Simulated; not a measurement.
# InGaP2 (R3m): notebook

Runs on InGaP2. Level: r2SCAN. Tasks: single point, equation of state.

All numbers are computed with an electronic-structure code; they aren't measurements. Logs are shortened: lines on timing, memory, paths and dates and some standing lists are left out, and cuts for length are marked.

**1. Starting point**

Symmetry: R3m, No. 160, trigonal system. Conventional cell: a = 4.055 Å, b = 4.055 Å, c = 19.903 Å, α = 90.00°, β = 90.00°, γ = 120.00°. In (site symmetry 3m) has 4 P at 2.52 to 2.58 Å as nearest neighbours. Around Ga (site symmetry 3m) lie 4 P at 2.38 to 2.45 Å. Around P (site symmetry 3m) lie 3 Ga at 2.45 Å and 1 In at 2.58 Å. P (site symmetry 3m) is surrounded by 1 Ga at 2.38 Å and 3 In at 2.52 Å.

The cell comes from a database or a generator and needn't be the stable form of this composition.

**2. Single point, r2SCAN, 22.20 Å³/atom (volume scaled by 0.94)**

Contents of input.yaml:

```yaml
crystal:
  lattice:
    - [1.9859852183, 1.1466091004, 6.4989100205]
    - [-1.9859852183, 1.1466091004, 6.4989100205]
    - [0.0, -2.2932182008, 6.4989100205]
  atoms:
    - { symbol: In, position: [0.499753, 0.499753, 0.499753] }
    - { symbol: Ga, position: [0.999781, 0.999781, 0.999781] }
    - { symbol: P, position: [0.370042, 0.370042, 0.370042] }
    - { symbol: P, position: [0.880425, 0.880425, 0.880425] }
hamiltonian:
  xc: r2scan
  pseudopotentials: { kind: paw }
kpoints:
  mp_grid: { grid: [8, 8, 8] }
scf:
  occupations: { method: fermi_dirac, width: 0.05 }
output:
  forces: true
  stress: true
  eigenvalues: true
  write_density: true
  write_potential: true
  elf: true
  volumetric_format: npy
```

Potentials or basis: built-in PAW.

Command:

```
$ dft run input.yaml --threads 2 --pin off --max-ram 5632MiB --backend cpu --events-out ev --progress --plain --runs-dir out
```

The program printed:

```text
Warning: RAYON_NUM_THREADS=2 ignored (pool sized by the plan → 2); use --threads N
basis.fft_grid_basis auto: the FFT boxes are laid along the combinations [[1, -1, 0], [0, 1, 0], [0, -1, 1]] of the cell's own vectors, 3.972, 6.892 and 3.972 Å long. The dense box has 30×54×30 points. Along the cell's own vectors, as sized, it would have 54×54×54, 3.24 times as many. Of the 6 symmetry operations that the crystal satisfies within crystal.symmetry.tolerance (time reversal apart; of a slab, those that keep its plane) the dense box along the cell's own vectors carries 6, and the one as laid loses 4 of those. basis.fft_grid_basis: typed keeps the cell's own vectors: state it where this run's energies or levels are differenced outside the engine with another run's, or held beside a run that keeps those vectors. Those combinations have planes normal to reciprocal vector 3, as the cell's own vectors have. Each planar average written beside output.write_density, output.write_potential has a row for each plane of the box: 30. The volumetric files lie along those combinations, not along the cell's own vectors: a cube or XSF file states them, and fields.json those of NumPy files.
Engine: dft, x86_64-unknown-linux-gnu
Pseudopotentials: kind: paw
Pseudopotential: In, paw, valence charge 13, recommended cutoff 500 eV (meta_gga), In.paw
Pseudopotential: Ga, paw, valence charge 13, recommended cutoff 500 eV (meta_gga), Ga.paw
Pseudopotential: P, paw, valence charge 5, recommended cutoff 500 eV (meta_gga), P.paw
Functional definition: r2SCAN
  parameter k0 = 0.174
  parameter k1 = 0.065
  parameter a1 = 4.9479
  exchange = r2scan_x(k0 = k0, k1 = k1, a1 = a1)
  correlation = r2scan_c
Crystal: 4 atoms, lattice volume = 88.794 Å³
Basis set: ecut = 500 eV, 2297 PW (Γ), FFT grids on a1−a2, a2, −a2+a3, exchange–correlation on 120×216×120 points (64 copies of the dense FFT grid, shifted against one another)
Bands: 22, of which v1, the nominal top of the filled ones, is band 18 counted from 1 (17 counted from 0)
Symmetry: 6 space group operations
Space group: R3m (ITA 160), of the structure as read, at distance tolerance 4.5e-5 Å
k-points: 65 of 512 (time reversal used)
Non-local potential: In, projectors of the file, l = 0: 2, l = 1: 2, l = 2: 2, l = 3: 2
Non-local potential: Ga, projectors of the file, l = 0: 2, l = 1: 2, l = 2: 3, l = 3: 1
Non-local potential: P, projectors of the file, l = 0: 2, l = 1: 2, l = 2: 2
PAW form: soft (Blöchl's): semilocal exchange-correlation on the pseudo side does not see the compensation charge
PAW frozen core: In, regenerated for the run's functional (the file was generated under x = pbe(κ = 0.804, μ = 0.2195149727645171), c = pbe(β = 0.06672455060314922))
PAW frozen core: Ga, regenerated for the run's functional (the file was generated under x = pbe(κ = 0.804, μ = 0.2195149727645171), c = pbe(β = 0.06672455060314922))
PAW frozen core: P, regenerated for the run's functional (the file was generated under x = pbe(κ = 0.804, μ = 0.2195149727645171), c = pbe(β = 0.06672455060314922))
PAW one-centre angular grid: In, 590 points (default); XC on 289 of its mesh's 2783 points in the sphere
PAW one-centre angular grid: Ga, 590 points (default); XC on 160 Gauss nodes
PAW one-centre angular grid: P, 302 points (default); XC on 160 Gauss nodes
Initial density: superposition of atomic densities (neutral atoms: chi_scale 0, normalization atom), corrected by the library's trained network
Initial wavefunctions: pseudopotential atomic-orbital guess
Functional: x = r2scan, c = r2scan; τ floored in thin density (d = 2e-4 eV/Å³)
SCF iter   1: F=—  HF=-10922.009806 eV  |F-HF|=—  |Δ(HF+E_count)|=         —  Δρ=7.78e-3  dr2=3.73e-2  dr2_τ=2.12e-2  ethr=1.77e-3  ⟨swp⟩=6.5  Hψ=7808  notcnv=0
preconditioner: auto → Resta (q_TF=auto, 2.347 Å⁻¹)  ε∞=3.7  [insulator: Δε(μ)=1.255 eV  Ē_g=14.465 eV  σ=0.050 eV  W_gap=1.00  n_scr=22 (ndim 8)  ℏωp=23.6 eV  f_vac=0.013  D(μ)=0.00/eV (n_scr^D=0)  ε∞_Penn≈3.7]
SCF iter   2: F=—  HF=-10922.028019 eV  |F-HF|=—  |Δ(HF+E_count)|=   1.82e-2  Δρ=2.36e-3  dr2=3.30e-3  dr2_τ=1.88e-4  ethr=1.04e-4  ⟨swp⟩=2.7  Hψ=3454  notcnv=0
SCF iter   3: F=—  HF=-10922.027518 eV  |F-HF|=—  |Δ(HF+E_count)|=   5.02e-4  Δρ=1.66e-3  dr2=1.27e-3  dr2_τ=2.82e-5  ethr=9.17e-6  ⟨swp⟩=2.0  Hψ=2590  notcnv=0
SCF iter   4: F=—  HF=-10922.027649 eV  |F-HF|=—  |Δ(HF+E_count)|=   1.31e-4  Δρ=3.82e-4  dr2=1.02e-4  dr2_τ=3.55e-6  ethr=3.52e-6  ⟨swp⟩=2.5  Hψ=2616  notcnv=0
SCF iter   5: F=—  HF=-10922.027673 eV  |F-HF|=—  |Δ(HF+E_count)|=   2.45e-5  Δρ=6.90e-5  dr2=5.52e-6  dr2_τ=3.15e-7  ethr=2.84e-7  ⟨swp⟩=2.6  Hψ=2198  notcnv=0
SCF iter   6: F=—  HF=-10922.027677 eV  |F-HF|=—  |Δ(HF+E_count)|=   3.45e-6  Δρ=1.67e-5  dr2=4.77e-7  dr2_τ=1.42e-8  ethr=1.53e-8  ⟨swp⟩=2.4  Hψ=2444  notcnv=0
SCF iter   7: F=-10922.027677 eV  HF=-10922.027677 eV  |F-HF|=5.50e-9  |Δ(HF+E_count)|=   1.25e-7  Δρ=4.59e-6  dr2=2.22e-8  dr2_τ=1.67e-9  ethr=2.78e-10  ⟨swp⟩=13.2  Hψ=12131  notcnv=0
SCF 1 converged in 7 iterations: F = -10922.027677 eV  dr2 = 2.22e-8
SCF converged after 7 iterations
Free energy (F): -10922.027677 eV
Harris-Foulkes:  -10922.027677 eV  (|F-HF|=5.50e-9)
Internal energy: -10922.027677 eV  (E = F + TS)
E sigma→0 (E₀):  -10922.027677 eV
Entropy (-TS):   -0.000000 eV (-0.000 meV/atom)
Fermi energy:    7.926017 eV
--- Per-component energies (eV) ---
  E_band       = -120.992946
  E_kinetic    = 500.273727
  E_local      = -3590.711773  (includes V_loc(G=0)·N_el)
  E_nonlocal   = 862.439414
  E_hartree    = 1571.878423
  E_xc         = -380.641685
  E_vxc        = -296.978301  (∫ρ·V_xc dr)
  E_paw        = -7341.546759  (= ΣΔE_a)
  E_vpaw       = -756.036170  (= ΣTr[D̂ρ^β])
  E_aug_tail   = -0.000028  (compensation charges beyond the density's cutoff)
  E_vtau       = 16.266582  (kinetic-family band-sum trace: ∫τ·v_τ [+ j·A + Jᵃ·Aᵃ] dr)
  E_ewald      = -2543.849787
  E_core_change = 0.130792  (= ΣΔE_core)
  E_smearing   = -0.000000  (= −TS)
  E_closure    = -0.000000  (closes the sum)
  Σ components = -10922.027677   (vs F -10922.027677, Δ=0.00e0)
--- Forces (eV/Å), atoms counted from 1 ---
  atom   1  In     0.00000000     0.00000000    -0.14186152
  atom   2  Ga     0.00000000     0.00000000     0.05438713
  atom   3  P      0.00000000    -0.00000000    -0.00814876
  atom   4  P      0.00000000     0.00000000     0.09563939
  max |Σ_I F_I| component: 1.62e-5 eV/Å
--- Stress (GPa, compression-positive) ---
        2.818113       0.000000      -0.000000
        0.000000       2.818113       0.000000
       -0.000000      -0.000000       3.021465
  P = ⅓ Tr σ = 2.8859 GPa (28.859 kbar)
--- Band table (eV; the first three rows and the last of 65) ---
  k-point 0: bands = ["-8.0210", "-7.9369", "-7.9369", "-7.8563", "-7.8563", "-7.6265", "-7.5499", "-7.5499", "-7.3628", "-7.3628", "-5.5081", "-3.4253", "0.6486", "5.9293", "5.9293", "7.0806", "7.2504", "7.2504", "8.5408", "9.4928", "11.3430", "11.3430"]
  k-point 1: bands = ["-8.0197", "-7.9445", "-7.9320", "-7.8585", "-7.8554", "-7.6347", "-7.5512", "-7.5370", "-7.3704", "-7.3612", "-5.3173", "-3.3027", "0.7694", "4.8440", "5.7210", "5.9854", "6.8499", "6.8865", "9.5072", "10.2540", "11.1500", "11.8480"]
  k-point 2: bands = ["-8.0190", "-7.9612", "-7.9206", "-7.8634", "-7.8526", "-7.6730", "-7.5318", "-7.5090", "-7.3866", "-7.3540", "-4.7777", "-2.9919", "0.9858", "3.4300", "4.1642", "5.3056", "6.0923", "6.2004", "9.8578", "10.7302", "11.1458", "12.7421"]
  k-point 64: bands = ["-8.0153", "-7.9354", "-7.9354", "-7.8549", "-7.8549", "-7.6419", "-7.5524", "-7.5524", "-7.3635", "-7.3635", "-4.8725", "-4.5388", "3.1748", "3.5284", "6.1686", "6.1686", "6.8240", "6.8240", "8.9200", "10.1755", "11.8535", "11.8535"]
```

Run time: 21 s. Hardware: 2 threads of Intel Xeon at 2.70GHz, shared host; peak memory 0.62 GiB.

What came out:

```
Free energy            : -10922.0277 eV
Pressure               : 2.9 GPa
Largest force          : 0.142 eV/Å
Band gap on the k mesh : 1.29 eV, direct
```

Caveat: spin-orbit coupling is left out, which moves the levels of the heavy elements; the PAW data sets come from PBE, with cores solved anew for the run's functional, which leaves a small shift of forces and pressure.

**3. Single point, r2SCAN, 22.67 Å³/atom (volume scaled by 0.96)**

Changes to input.yaml since step 2:

```diff
@@ -2,5 +2,5 @@
   lattice:
-    - [1.9859852183, 1.1466091004, 6.4989100205]
-    - [-1.9859852183, 1.1466091004, 6.4989100205]
-    - [0.0, -2.2932182008, 6.4989100205]
+    - [1.9999714905, 1.1546840784, 6.5446785004]
+    - [-1.9999714905, 1.1546840784, 6.5446785004]
+    - [0.0, -2.3093681569, 6.5446785004]
   atoms:
```

Potentials or basis: built-in PAW.

Command:

```
$ dft run input.yaml --threads 2 --pin off --max-ram 5632MiB --backend cpu --events-out ev --progress --plain --runs-dir out
```

Wall time 23 s (2 threads of Intel Xeon at 2.70GHz, shared host); peak memory 0.63 GiB.

It converged, with:

| Quantity | Value |
| --- | --- |
| Free energy | -10922.0509 eV |
| Pressure | 1.1 GPa |
| Largest force | 0.102 eV/Å |
| Band gap on the k mesh | 1.18 eV, direct |

Caveat: spin-orbit coupling is left out, which moves the levels of the heavy elements; the PAW data sets come from PBE, with cores solved anew for the run's functional, which leaves a small shift of forces and pressure.

**4. Single point, r2SCAN, 23.14 Å³/atom (volume scaled by 0.98)**

Changes to input.yaml since step 3:

```diff
@@ -2,5 +2,5 @@
   lattice:
-    - [1.9999714905, 1.1546840784, 6.5446785004]
-    - [-1.9999714905, 1.1546840784, 6.5446785004]
-    - [0.0, -2.3093681569, 6.5446785004]
+    - [2.0137648332, 1.1626476685, 6.5898156406]
+    - [-2.0137648332, 1.1626476685, 6.5898156406]
+    - [0.0, -2.3252953371, 6.5898156406]
   atoms:
```

Command:

```
$ dft run input.yaml --threads 2 --pin off --max-ram 5632MiB --backend cpu --events-out ev --progress --plain --runs-dir out
```

Run time: 29 s. Hardware: 2 threads of Intel Xeon at 2.70GHz, shared host; peak memory 0.62 GiB.

It converged, with:

- Free energy: -10922.0542 eV
- Pressure: -0.5 GPa
- Largest force: 0.065 eV/Å
- Band gap on the k mesh: 1.06 eV, direct

Caveat: spin-orbit coupling is left out, which moves the levels of the heavy elements; the PAW data sets come from PBE, with cores solved anew for the run's functional, which leaves a small shift of forces and pressure.

**5. Single point, r2SCAN, 23.62 Å³/atom**

Changes to input.yaml since step 4:

```diff
@@ -2,5 +2,5 @@
   lattice:
-    - [2.0137648332, 1.1626476685, 6.5898156406]
-    - [-2.0137648332, 1.1626476685, 6.5898156406]
-    - [0.0, -2.3252953371, 6.5898156406]
+    - [2.0273717651, 1.1705036343, 6.6343427726]
+    - [-2.0273717651, 1.1705036343, 6.6343427726]
+    - [0.0, -2.3410072687, 6.6343427726]
   atoms:
@@ -21,5 +21 @@
   eigenvalues: true
-  write_density: true
-  write_potential: true
-  elf: true
-  volumetric_format: npy
```

Command:

```
$ dft run input.yaml --threads 2 --pin off --max-ram 5632MiB --backend cpu --events-out ev --progress --plain --runs-dir out
```

Wall time 20 s (2 threads of Intel Xeon at 2.70GHz, shared host); peak memory 0.61 GiB.

It converged, with:

- Free energy: -10922.0396 eV
- Pressure: -1.9 GPa
- Largest force: 0.048 eV/Å
- Band gap on the k mesh: 0.95 eV, direct

Caveat: spin-orbit coupling is left out, which moves the levels of the heavy elements; the PAW data sets come from PBE, with cores solved anew for the run's functional, which leaves a small shift of forces and pressure.

**6. Single point, r2SCAN, 24.09 Å³/atom (volume scaled by 1.02)**

Changes to input.yaml since step 5:

```diff
@@ -2,5 +2,5 @@
   lattice:
-    - [2.0273717651, 1.1705036343, 6.6343427726]
-    - [-2.0273717651, 1.1705036343, 6.6343427726]
-    - [0.0, -2.3410072687, 6.6343427726]
+    - [2.0407984595, 1.1782555399, 6.6782800979]
+    - [-2.0407984595, 1.1782555399, 6.6782800979]
+    - [0.0, -2.3565110799, 6.6782800979]
   atoms:
```

Potentials or basis: built-in PAW.

Command:

```
$ dft run input.yaml --threads 2 --pin off --max-ram 5632MiB --backend cpu --events-out ev --progress --plain --runs-dir out
```

Run time: 19 s. Hardware: 2 threads of Intel Xeon at 2.70GHz, shared host; peak memory 0.62 GiB.

Results (log left out):

```
Free energy            : -10922.0090 eV
Pressure               : -3.2 GPa
Largest force          : 0.074 eV/Å
Band gap on the k mesh : 0.83 eV, direct
```

Caveat: spin-orbit coupling is left out, which moves the levels of the heavy elements; the PAW data sets come from PBE, with cores solved anew for the run's functional, which leaves a small shift of forces and pressure.

**7. Single point, r2SCAN, 24.56 Å³/atom (volume scaled by 1.04)**

Changes to input.yaml since step 6:

```diff
@@ -2,5 +2,5 @@
   lattice:
-    - [2.0407984595, 1.1782555399, 6.6782800979]
-    - [-2.0407984595, 1.1782555399, 6.6782800979]
-    - [0.0, -2.3565110799, 6.6782800979]
+    - [2.0540507689, 1.1859067643, 6.7216467682]
+    - [-2.0540507689, 1.1859067643, 6.7216467682]
+    - [0.0, -2.3718135287, 6.7216467682]
   atoms:
```

Command:

```
$ dft run input.yaml --threads 2 --pin off --max-ram 5632MiB --backend cpu --events-out ev --progress --plain --runs-dir out
```

It took 23 s on 2 threads of Intel Xeon at 2.70GHz, shared host; peak memory 0.61 GiB.

The run converged. Its results:

```yaml
Free_energy: -10921.9642 eV
Pressure: -4.4 GPa
Largest_force: 0.099 eV/Å
Band_gap_on_the_k_mesh: 0.72 eV, direct
```

Caveat: spin-orbit coupling is left out, which moves the levels of the heavy elements; the PAW data sets come from PBE, with cores solved anew for the run's functional, which leaves a small shift of forces and pressure.

**8. Single point, r2SCAN, 25.03 Å³/atom (volume scaled by 1.06)**

Changes to input.yaml since step 7:

```diff
@@ -2,5 +2,5 @@
   lattice:
-    - [2.0540507689, 1.1859067643, 6.7216467682]
-    - [-2.0540507689, 1.1859067643, 6.7216467682]
-    - [0.0, -2.3718135287, 6.7216467682]
+    - [2.0671342475, 1.1934605142, 6.7644609593]
+    - [-2.0671342475, 1.1934605142, 6.7644609593]
+    - [0.0, -2.3869210286, 6.7644609593]
   atoms:
```

Command:

```
$ dft run input.yaml --threads 2 --pin off --max-ram 5632MiB --backend cpu --events-out ev --progress --plain --runs-dir out
```

Run time: 18 s. Hardware: 2 threads of Intel Xeon at 2.70GHz, shared host; peak memory 0.64 GiB.

The run converged. Its results:

* Free energy: -10921.9068 eV
* Pressure: -5.4 GPa
* Largest force: 0.123 eV/Å
* Band gap on the k mesh: 0.61 eV, direct

Caveat: spin-orbit coupling is left out, which moves the levels of the heavy elements; the PAW data sets come from PBE, with cores solved anew for the run's functional, which leaves a small shift of forces and pressure.

**9. Equation of state, r2SCAN**

Potentials or basis: built-in PAW.

This step only gathers the single runs of the series.

What came out:

| Item | Value |
| --- | --- |
| Equilibrium volume | 22.99 Å³/atom |
| Bulk modulus at fixed shape and positions | 76 GPa |
| Pressure derivative of the bulk modulus | 4.6 |

Energy against volume, from the lowest point:
| volume (Å³/atom) | energy (meV/atom) |
| --- | --- |
| 22.198 | 6.63 |
| 22.671 | 0.81 |
| 23.143 | 0.00 |
| 23.615 | 3.65 |
| 24.088 | 11.30 |
| 24.560 | 22.49 |
| 25.032 | 36.86 |

Caveat: the cell was scaled at fixed shape and fractional positions, which overstates the stiffness of a crystal with free parameters, most of all of layers and chains; the PAW data sets were made with another functional, which shifts forces and pressure a little.
